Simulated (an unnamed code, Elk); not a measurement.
**Do Elk and the unnamed code agree on PbSe (Fm-3m)?**

```
CELL_PARAMETERS angstrom
0.00000 3.06065 3.06065
3.06065 0.00000 3.06065
3.06065 3.06065 0.00000
ATOMIC_POSITIONS crystal
Pb 0.00000 0.00000 0.00000
Se 0.50000 0.50000 0.50000
```

Cell and positions are as listed in the database, not relaxed. Both programs use LDA, scalar-relativistic bands, a 6×6×6 mesh for the density and a 12×12×12 mesh for the levels. Elk 11.2.3 with local patches: APW+lo, RKmax 7.5, extra and conduction local orbitals on the fine mesh. The unnamed code: LAPW with a basis error target of 1 meV/atom.

(1) Elk gives a gap of 0.185 eV and a least direct gap of 0.185 eV on the mesh. What does the unnamed code give?

(2) How do the interband spectra along x compare, as means of ε₂ over windows of 3 eV (independent particles; Gaussian lines of σ = 0.15 eV in the unnamed code, Lorentzian lines of half width 0.14 eV in Elk)?

No band mass at Γ could be compared: the edges lie elsewhere.

## Answers

(1) 0.181 and 0.181 eV: differences of -4 and -4 meV.

(2) 

```csv
window (eV),Elk,unnamed code,unnamed code/Elk
3 to 6,7.71,7.42,0.96
6 to 9,3.10,3.08,0.99
9 to 12,1.77,1.76,0.99
12 to 15,0.69,0.65,0.95
15 to 18,0.39,0.36,0.92
18 to 21,0.56,0.57,1.02
21 to 24,0.29,0.28,0.99
24 to 27,0.23,0.22,0.95
```

Lorentzian tails move some weight between windows, most of all next to a gap or a strong peak.

Keep in mind: no spin-orbit coupling on heavy atoms; two errors of opposite sign act on the gap: semilocal levels put it low, and leaving out spin-orbit coupling puts it high by tenths of an eV; the gap is tiny at this level, and band order or a closed gap can change these values.

Cost (inputs of 2 atoms), wall time on one thread of Arm Neoverse V1: LDA band structure in the unnamed code, 2 min. Time covers all that its run computed. The hosts were shared with other jobs. The unnamed code was a development build.
